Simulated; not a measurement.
This input for SnSb was spoiled on purpose:

```yaml
crystal:
  lattice:
    - [1.15753422, 0.6683027, 1.89501564]
    - [-1.15753422, 0.6683027, 1.89501564]
    - [0.0, -1.33660539, 1.89501564]
  atoms:
    - { symbol: Sn, position: [0.0, 0.0, 0.0] }
    - { symbol: Sb, position: [0.5, 0.5, 0.5] }
basis:
  ecutwfc: 420
  ecutrho_ratio: 4
kpoints:
  mp_grid: { grid: [10, 10, 10] }
hamiltonian:
  xc: pbe
scf:
  occupations: { method: gaussian, width: 0.05 }
  max_iter: 80
output:
  forces: true
  stress: true
```

Launched as:
```sh
dft run input.yaml --threads 4 --pin off --max-ram 7168MiB --backend cpu --events-out ev --progress --plain --runs-dir out
```

What the program printed:

```
SCF iter   1: F=—  HF=-12349.071969 eV  |F-HF|=—  |Δ(HF+E_count)|=         —  Δρ=9.57e-1  dr2=3.81e1
SCF iter   2: F=—  HF=-12315.832188 eV  |F-HF|=—  |Δ(HF+E_count)|=    3.32e1  Δρ=3.76e-1  dr2=4.01e0
SCF iter   3: F=—  HF=-12313.294345 eV  |F-HF|=—  |Δ(HF+E_count)|=    2.54e0  Δρ=8.51e-2  dr2=1.71e-1
SCF iter   4: F=—  HF=-12313.210836 eV  |F-HF|=—  |Δ(HF+E_count)|=   8.35e-2  Δρ=3.76e-3  dr2=7.57e-4
SCF iter   5: F=—  HF=-12313.212970 eV  |F-HF|=—  |Δ(HF+E_count)|=   2.13e-3  Δρ=1.54e-3  dr2=9.73e-5
SCF iter   6: F=—  HF=-12313.212960 eV  |F-HF|=—  |Δ(HF+E_count)|=   1.02e-5  Δρ=3.81e-4  dr2=3.55e-6
SCF iter   7: F=—  HF=-12313.212967 eV  |F-HF|=—  |Δ(HF+E_count)|=   7.16e-6  Δρ=1.08e-4  dr2=4.07e-7
SCF iter   8: F=-12313.212967 eV  HF=-12313.212967 eV  |F-HF|=1.50e-8  |Δ(HF+E_count)|=   9.40e-9  Δρ=2.45e-5  dr2=2.22e-8
```

```
SCF 1 converged in 8 iterations: F = -12313.212967 eV  dr2 = 2.22e-8
SCF converged after 8 iterations
Free energy (F): -12313.212967 eV
E sigma→0 (E₀):  -12313.212633 eV
Entropy (-TS):   -0.000668 eV (-0.334 meV/atom)
Fermi energy:    83.736180 eV
--- Forces (eV/Å), atoms counted from 1 ---
  atom   1  Sn     0.00000000     0.00000000     0.00000000
  atom   2  Sb     0.00000000     0.00000000     0.00000000
--- Stress (GPa, compression-positive) ---
     6499.696323       0.000000       0.000000
        0.000000    6499.696323       0.000000
        0.000000       0.000000    6508.337316
  P = ⅓ Tr σ = 6502.5767 GPa (65025.767 kbar)
```

What is wrong with it?

A lattice far too small. Against the sound input: crystal.lattice: changed (the cap on iterations is only a precaution).

The run converged all the same; its pressure of 6503 GPa shows the fault against the sound run's. Its energy lies 97734 meV/atom from the sound one. Run time: 1.1 s on 4 threads of Arm Neoverse V2, on a shared host, peak memory 0.29 GiB. The run before the change (PBE, 420 eV, 10×10×10 mesh) gave:

```tsv
run	P (GPa)	gap on the mesh (eV)	cell moment (μB)	largest force component (eV/Å)
sound	0.0	metal	–	0.000
spoiled	6502.6	metal	–	0.000
```

The chain of runs began from a cell as deposited in COD, expanded in volume.

Of that run: The cell is a metal with an odd number of electrons, and spin polarisation wasn't tried.
